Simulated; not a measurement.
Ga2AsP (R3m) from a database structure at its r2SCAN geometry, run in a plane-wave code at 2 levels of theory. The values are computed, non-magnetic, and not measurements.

The PBE+SOC input:
```yaml
crystal:
  lattice:
    - [1.964926255, 1.1344507022, 6.4199621271]
    - [-1.964926255, 1.1344507022, 6.4199621271]
    - [0.0, -2.2689014045, 6.4199621271]
  atoms:
    - { symbol: Ga, position: [0.9976105071, 0.9976105071, 0.9976105071] }
    - { symbol: Ga, position: [0.5024625811, 0.5024625811, 0.5024625811] }
    - { symbol: P, position: [0.6250506702, 0.6250506702, 0.6250506702] }
    - { symbol: As, position: [0.1248762316, 0.1248762316, 0.1248762316] }
kpoints:
  mp_grid: { grid: [8, 8, 8] }
  band_path:
    path:
      - [0.0, 0.0, 0.0]
      - [-0.5, -0.5, -0.5]
      - [-0.5, -0.1874835192, -0.8125164808]
      - [-0.1874835192, 0.1874835192, -0.5]
      - [0.0, 0.0, -0.5]
      - [0.0, 0.3437417596, -0.3437417596]
      - [-0.3437417596, 0.0, -0.6562582404]
      - [-0.5, 0.0, -0.5]
    npoints: 1
hamiltonian:
  xc: pbe
scf:
  occupations: { method: fermi_dirac, width: 0.02 }
  n_extra_bands: 10
magnetization:
  noncollinear: true
  spin_orbit: true
output:
  forces: true
  stress: true
  eigenvalues: true
```

Main results, then, where recorded, the levels near the gap in eV from the Fermi energy (columns number the bands from 0), one row a point of the path (Γ, T, H₂, H₀, L, S₀, S₂, F):
```
Crystal: 4 atoms, lattice volume = 85.865 Å³
Symmetry: 6 space group operations + 6 with time reversal
Magnetic group: BNS 160.66 (UNI 1296)
```
```
Basis set: ecut = 420 eV, 1701 PW (Γ), FFT grids on a1−a3, a2−a3, a3
Bands: 56, of which v1, the nominal top of the filled ones, is band 46 counted from 1 (45 counted from 0)
k-points: 65 of 512 (time reversal used)
Free energy (F): -13179.640642 eV
Fermi energy:    8.262791 eV
--- Forces (eV/Å), atoms counted from 1 ---
  atom   1  Ga      0.00000      0.00000    -0.04371
  atom   2  Ga      0.00000      0.00000      0.04818
  atom   3  P       0.00000      0.00000      0.01891
  atom   4  As      0.00000      0.00000    -0.02336
--- Stress (GPa, compression-positive) ---
        2.624802       0.000000       0.000000
        0.000000       2.624802       0.000000
        0.000000       0.000000       2.626471
  P = ⅓ Tr σ = 2.6254 GPa (26.254 kbar)
```
```tsv
band_40	band_41	band_42	band_43	band_44	band_45	band_46	band_47	band_48	band_49	band_50	band_51
-0.753	-0.753	-0.537	-0.537	-0.455	-0.455	0.453	0.453	0.720	0.720	3.036	3.036
-1.572	-1.572	-1.103	-1.103	-0.889	-0.889	0.927	0.927	1.392	1.392	3.742	3.742
-4.292	-4.240	-2.872	-2.849	-2.669	-2.647	1.894	1.902	2.064	2.080	4.537	4.556
-4.292	-4.240	-2.872	-2.849	-2.669	-2.647	1.894	1.902	2.064	2.080	4.537	4.556
-3.797	-3.797	-2.886	-2.886	-2.430	-2.430	1.480	1.480	1.934	1.934	4.130	4.130
-4.200	-4.162	-2.992	-2.977	-2.636	-2.623	1.651	1.656	2.976	3.020	3.710	3.756
-4.200	-4.162	-2.992	-2.977	-2.636	-2.623	1.651	1.656	2.976	3.020	3.710	3.756
-3.311	-3.311	-1.815	-1.815	-1.663	-1.663	0.645	0.645	0.924	0.924	1.145	1.145
```

With PBE+SOC the gap is 0.91 eV and direct, at Γ.

r2SCAN. Against the first input these blocks differ (the band path and keys that only write files left aside):
```yaml
hamiltonian:
  xc: r2scan
scf:
  occupations: { method: fixed }
  n_extra_bands: 5
```
(magnetization left out)

```
Basis set: ecut = 500 eV, 2135 PW (Γ), FFT grids on a1−a2, a2, −a2+a3
Bands: 28, of which v1, the nominal top of the filled ones, is band 23 counted from 1 (22 counted from 0)
k-points: 65 of 512 (time reversal used)
Free energy (F): -13206.201013 eV
Fermi energy:    7.501298 eV
--- Forces (eV/Å), atoms counted from 1 ---
  atom   1  Ga      0.00000      0.00000    -0.00008
  atom   2  Ga      0.00000      0.00000      0.00059
  atom   3  P       0.00000      0.00000      0.00188
  atom   4  As      0.00000      0.00000    -0.00239
--- Stress (GPa, compression-positive) ---
       -0.002023       0.000000       0.000000
        0.000000      -0.002023       0.000000
        0.000000       0.000000      -0.005009
  P = ⅓ Tr σ = -0.0030 GPa (-0.030 kbar)
```
```tsv
band_20	band_21	band_22	band_23	band_24	band_25
-0.108	0.000	0.000	1.464	1.681	3.971
-1.089	-0.471	-0.471	1.844	2.341	4.668
-3.828	-2.395	-2.196	2.756	2.939	5.537
-3.828	-2.395	-2.196	2.756	2.939	5.537
-3.341	-2.428	-1.963	2.317	2.804	5.082
-3.740	-2.521	-2.168	2.505	3.907	4.648
-3.740	-2.521	-2.168	2.505	3.907	4.648
-2.878	-1.260	-1.223	1.544	1.740	1.985
```

With r2SCAN the gap is 1.46 eV and direct, at Γ. The mean stress is close to zero (0.00 GPa).

Totals of different functionals, or with and without spin-orbit coupling, can't be compared.

Only the levels marked +SOC include spin-orbit coupling.

Run times: 5 timed runs behind this (inputs of 4 atoms) took 9.7 to 80 s of wall time each (median 26 s), on 2 threads of Arm Neoverse V2. For example: PBE band structure, 9.7 s; r2SCAN single point, 22 s; PBE relaxation, 26 s; r2SCAN relaxation, 80 s. Launch command: `dft run input.yaml --threads 2 --pin off --max-ram 2211MiB --backend cpu --events-out ev --progress --plain --runs-dir out`. This isn't a like-for-like benchmark. The hosts were shared, and the program was a development build.
